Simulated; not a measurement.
Input deck for the program, then the block of the output on the nuclei.

The cell is a Materials Project structure (computed, not necessarily an observed phase), atoms as given.

```yaml
crystal:
  lattice:
    - [6.172755, 0.0, 0.0]
    - [0.0, 4.248106, 0.0]
    - [-1.451796, 0.0, 7.7181]
  atoms:
    - { symbol: H, position: [0.433209, 0.564075, 0.882777] }
    - { symbol: H, position: [0.625735, 0.770895, 0.10265] }
    - { symbol: H, position: [0.555201, 0.290277, 0.004909] }
    - { symbol: H, position: [0.433209, 0.435925, 0.382777] }
    - { symbol: H, position: [0.625735, 0.229105, 0.60265] }
    - { symbol: H, position: [0.555201, 0.709723, 0.504909] }
    - { symbol: H, position: [0.425696, 0.994367, 0.224483] }
    - { symbol: H, position: [0.425696, 0.005633, 0.724483] }
    - { symbol: Mo, position: [0.994725, 0.914223, 0.274235] }
    - { symbol: Mo, position: [0.994725, 0.085777, 0.774235] }
    - { symbol: O, position: [0.987181, 0.007647, 0.995741] }
    - { symbol: O, position: [0.987181, 0.992353, 0.495741] }
    - { symbol: O, position: [0.500587, 0.507051, 0.000762] }
    - { symbol: O, position: [0.500587, 0.492949, 0.500762] }
    - { symbol: O, position: [0.994277, 0.506252, 0.260011] }
    - { symbol: O, position: [0.994277, 0.493748, 0.760011] }
    - { symbol: O, position: [0.297203, 0.014757, 0.285135] }
    - { symbol: O, position: [0.679336, 0.960864, 0.181509] }
    - { symbol: O, position: [0.679336, 0.039136, 0.681509] }
    - { symbol: O, position: [0.297203, 0.985243, 0.785135] }
kpoints:
  mp_grid: { grid: [4, 5, 3] }
scf:
  occupations: { method: fermi_dirac, width: 0.02 }
hamiltonian:
  xc: pbe
  pseudopotentials: { kind: paw }
output:
  forces: true
  stress: true
  populations: true
  efg:
    quadrupole_moments_barn: { H: 0.00285783, Mo: -0.022, O: -0.02558 }
    contact_densities: true
```

```sh
dft run input.yaml --threads 1 --pin off --max-ram 2560MiB --backend cpu --events-out ev --progress --plain --runs-dir out
```

Of the output, the block on the nuclei alone is shown; the set-up, the SCF iterations, energies, forces and stress are cut. One atom of each set with nearly equal values is shown.

```
--- PAW observables at the nuclei: V_zz in 10²¹ V/m², potentials from the cell's mean, atoms counted from 1 ---
  atom   1  H  V_zz =    +4.007253   η = 0.0997   by run symmetry: allowed   C_q = +0.2769 MHz
            electrostatic potential = -36.377569 V   contact ρ = 2.971291 e/Å³
  atom   2  H  V_zz =    +2.015876   η = 0.1084   by run symmetry: allowed   C_q = +0.1393 MHz
            electrostatic potential = -36.228098 V   contact ρ = 2.567674 e/Å³
  atom   3  H  V_zz =    +3.793360   η = 0.0996   by run symmetry: allowed   C_q = +0.2621 MHz
            electrostatic potential = -36.375263 V   contact ρ = 2.920642 e/Å³
  atom   7  H  V_zz =    +3.032342   η = 0.0151   by run symmetry: allowed   C_q = +0.2095 MHz
            electrostatic potential = -35.931013 V   contact ρ = 2.686159 e/Å³
  atom   9  Mo V_zz =   -12.209647   η = 0.9601   by run symmetry: allowed   C_q = +6.4950 MHz
            electrostatic potential = -6341.404800 V   contact ρ = 595292.591567 e/Å³
  atom  11  O  V_zz =    +3.566486   η = 0.6774   by run symmetry: allowed   C_q = -2.2059 MHz
            electrostatic potential = -618.015599 V   contact ρ = 2159.222598 e/Å³
  atom  13  O  V_zz =   -14.842781   η = 0.7464   by run symmetry: allowed   C_q = +9.1806 MHz
            electrostatic potential = -618.031216 V   contact ρ = 2154.507594 e/Å³
  atom  15  O  V_zz =    -1.660938   η = 0.6261   by run symmetry: allowed   C_q = +1.0273 MHz
            electrostatic potential = -617.804407 V   contact ρ = 2160.605881 e/Å³
  atom  17  O  V_zz =   +10.158595   η = 0.2067   by run symmetry: allowed   C_q = -6.2833 MHz
            electrostatic potential = -618.262262 V   contact ρ = 2155.937943 e/Å³
  atom  18  O  V_zz =    -7.078843   η = 0.8881   by run symmetry: allowed   C_q = +4.3784 MHz
            electrostatic potential = -618.423638 V   contact ρ = 2156.659008 e/Å³
```

The run took 46 s of wall time (46 s of CPU time) and 0.56 GiB at its peak, on 1 thread of Arm Neoverse V2 (aarch64; 8 cores open to the job, memory cap 2.5 GiB, no GPU), a shared host with a load of 0.8 a core.

The largest force is 0.9 eV/Å, so the atoms aren't at the calculated equilibrium and relaxing them would move these values. Without spin–orbit coupling (the program notes it for Mo) the gradients can shift by some per cent, and by up to a factor of two, as the program warns. The lattice is static: at room temperature water may turn and average the couplings of its hydrogen.
